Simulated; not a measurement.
**ZrGeSe, single run**

Run with:

```bash
dft run input.yaml --threads 1 --pin off --max-ram 2560MiB --backend cpu --events-out ev --progress --plain --runs-dir out
```

input.yaml:

```yaml
crystal:
  lattice:
    - [3.759959, 0.0, 0.0]
    - [0.0, 3.759959, 0.0]
    - [0.0, 0.0, 8.391426]
  atoms:
    - { symbol: Zr, position: [0.0, 0.5, 0.263] }
    - { symbol: Zr, position: [0.5, 0.0, 0.737] }
    - { symbol: Se, position: [0.0, 0.5, 0.62] }
    - { symbol: Se, position: [0.5, 0.0, 0.38] }
    - { symbol: Ge, position: [0.0, 0.0, 0.0] }
    - { symbol: Ge, position: [0.5, 0.5, 0.0] }
  symmetry: { tolerance: 0.0003 }
kpoints:
  mp_grid: { grid: [5, 5, 2], shift: [0, 0, 0] }
magnetization:
  spin_polarized: false
scf:
  occupations: { method: methfessel_paxton, width: 0.05 }
hamiltonian:
  pseudopotentials: { kind: paw, source: jth }
  xc: pbe
  hubbard: { sites: [{ species: Zr, l: d, u_eff: 4.0 }], double_counting: amf }
basis:
  ecutwfc: 420
output:
  forces: true
  stress: true
  eigenvalues: true
  write_density: true
  write_potential: true
  elf: true
  volumetric_format: npy
```

Origin of the cell: a database entry, scaled a little.

Output (shortened):

```
Warning: basis.ecutwfc = 420 eV is below the records' recommended 1080 eV, and the density's cutoff is lower with it unless basis.ecutrho_ratio is high enough to keep the records' density cut […]
Warning: <dir> the checks of this Zr dataset prove no rule for summing its radial tables, as where they were carried onto another mesh than they were made on, and Gregory's rule is taken, und […]
Warning: <dir> the checks of this Se dataset prove no rule for summing its radial tables, as where they were carried onto another mesh than they were made on, and Gregory's rule is taken, und […]
Warning: <dir> the checks of this Ge dataset prove no rule for summing its radial tables, as where they were carried onto another mesh than they were made on, and Gregory's rule is taken, und […]
Zr: projections on atomic orbitals take those of the free atom [Ar 3d10] 4s2 4p6 4d2 5s2 5p0, of charge +0.00 (hamiltonian.pseudopotentials.projection_atoms); the dataset's partial waves leav […]
Se: projections on atomic orbitals take those of the free atom [Ar 3d10] 4s2 4p4, of charge +0.00 (hamiltonian.pseudopotentials.projection_atoms); the dataset's partial waves leave at most 6. […]
Ge: projections on atomic orbitals take those of the free atom [Ar] 3d10 4s2 4p2, of charge +0.00 (hamiltonian.pseudopotentials.projection_atoms); the dataset's partial waves leave at most 4. […]
Pseudopotentials: kind: paw
Pseudopotential: Zr, paw, valence charge 12, recommended cutoff 990 eV (normal), Zr.paw
Pseudopotential: Se, paw, valence charge 6, recommended cutoff 270 eV (normal), Se.paw
Pseudopotential: Ge, paw, valence charge 14, recommended cutoff 1080 eV (normal), Ge.paw
Functional definition: PBE
[… 14 lines left out …]
Initial density: superposition of atomic densities (chi_scale 0.1, normalization cell, long waves of neutral atoms under a Hubbard term (reshape's long-wave potential 0.18 eV rms, cloud 2.95 Å wide))
Functional: x = pbe(κ = 0.804, μ = 0.219515), c = pbe(β = 0.066725)
SCF iter   1: F=—  HF=-22104.801287 eV  Δρ=3.92e-2  dr2=7.03e0
SCF iter   2: F=—  HF=-22103.837747 eV  S|Δr|=    0.00e0  Δρ=2.15e-2  dr2=1.02e0  defer=21
SCF iter   3: F=—  HF=-22103.717467 eV  S|Δr|=    0.00e0  Δρ=6.93e-3  dr2=4.88e-2  defer=19
SCF iter   4: F=—  HF=-22103.728825 eV  S|Δr|=    0.00e0  Δρ=2.33e-3  dr2=6.23e-3  defer=16
SCF iter   5: F=—  HF=-22103.722664 eV  S|Δr|=    0.00e0  Δρ=8.59e-4  dr2=5.64e-4  defer=16
SCF iter   6: F=—  HF=-22103.723454 eV  S|Δr|=    0.00e0  Δρ=4.74e-4  dr2=5.68e-4  defer=16
SCF iter   7: F=—  HF=-22103.723395 eV  S|Δr|=    0.00e0  Δρ=1.35e-4  dr2=2.17e-5  defer=16
SCF iter   8: F=—  HF=-22103.723420 eV  S|Δr|=    0.00e0  Δρ=3.97e-5  dr2=4.10e-6  defer=16
SCF iter   9: F=-22103.723420 eV  HF=-22103.723420 eV  S|Δr|=    0.00e0  Δρ=6.39e-6  dr2=8.91e-8
SCF 1 converged in 9 iterations: F = -22103.723420 eV  dr2 = 8.91e-8
SCF converged after 9 iterations
Stability not checked: this state was not tested for a lower state beside it, because cold or Methfessel-Paxton smearing, or corrected tetrahedra, fill the levels in a way that the test cannot read (fill_not_monotonic; […]
Free energy (F): -22103.723420 eV
Harris-Foulkes:  -22103.723420 eV  (|F-HF|=5.00e-8)
Internal energy: -22103.723534 eV  (E = F + TS)
E sigma→0 (E₀):  -22103.723448 eV
[… 23 lines left out …]
  atom   3  Se    -0.000000     0.000000     0.006794
  atom   4  Se    -0.000000     0.000000    -0.006794
  atom   5  Ge     0.000000     0.000000     0.000000
  atom   6  Ge     0.000000     0.000000    -0.000000
  max |Σ_I F_I| component: 2.78e-17 eV/Å
--- Stress (GPa, compression-positive) ---
       -1.187652       0.000000       0.000000
        0.000000      -1.187652       0.000000
        0.000000       0.000000      -1.643847
  P = ⅓ Tr σ = -1.3397 GPa (-13.397 kbar)
Occupation matrices written to <dir>
```

Caveats: no moments, though an odd count or open d shells may carry them; settings drawn outside the advised range, so the result may not be the system's; the cutoff lies below the datasets' advice; the k mesh is coarse if the cell is a metal.

The run took 7.5 s of wall time on 1 CPU thread(s) of a shared host, from the program's own first density.
